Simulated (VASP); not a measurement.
ErBi:

```
CELL_PARAMETERS angstrom
0.00000 3.09300 3.09300
3.09300 0.00000 3.09300
3.09300 3.09300 0.00000
ATOMIC_POSITIONS crystal
Bi 0.00000 0.00000 0.00000
Er 0.50000 0.50000 0.50000
```

- Program: VASP 6.6.1
- Task: relaxation of cell and atoms
- Functional: PBEsol
- Dispersion: rVV10
- Potentials or basis: VASP PAW PBE potentials, release 64 (Bi_d, Er)
- Cutoff: 600 eV
- k mesh: 8 × 8 × 8
- Occupations: fermi-dirac, width 0.05 eV
- Spin: collinear spin, ferromagnetic start
- Starting moments: [0.0, 3.0] μB

At the start: pressure 1.7 GPa; volume 29.59 Å³/atom.

Task: How do energy, volume and symmetry change on relaxing?

Result: Over 3 steps the energy falls by 4.9 meV/atom and the volume is 30.55 Å³/atom (+3.3 %); space group Fm-3m (No. 225, to 0.05 Å); moment 2.62 μB per cell.

The path:
| step | energy change (eV) | largest force (eV/Å) | pressure (GPa) | volume (Å³) |
| --- | --- | --- | --- | --- |
| 1 | 0.0000 | 0.0000 | 1.69 | 59.18 |
| 2 | -0.0084 | 0.0000 | -0.59 | 61.89 |
| 3 | -0.0098 | 0.0000 | 0.01 | 61.11 |

Final structure:
```
CELL_PARAMETERS angstrom
0.00000 3.12623 3.12623
3.12623 0.00000 3.12623
3.12623 3.12623 0.00000
ATOMIC_POSITIONS crystal
Bi 0.00000 0.00000 0.00000
Er 0.50000 0.50000 0.50000
```

Caveat: the magnetic or orbital state may not be the lowest; the PAW data sets were made with another functional, which shifts forces and pressure a little; without U or exact exchange the f levels are misplaced, which can close gaps and shift moments and volumes; pairwise dispersion overbinds metals, which lowers pressure and volume.

Time and hardware: the VASP run behind this (2 atoms in its input) took 9.8 min (wall time) on one MPI rank of AMD EPYC 9R45 (Zen 5). The command was `mpirun -np 1 vasp_std > vasp.out`. The host was shared, so the time is rough.
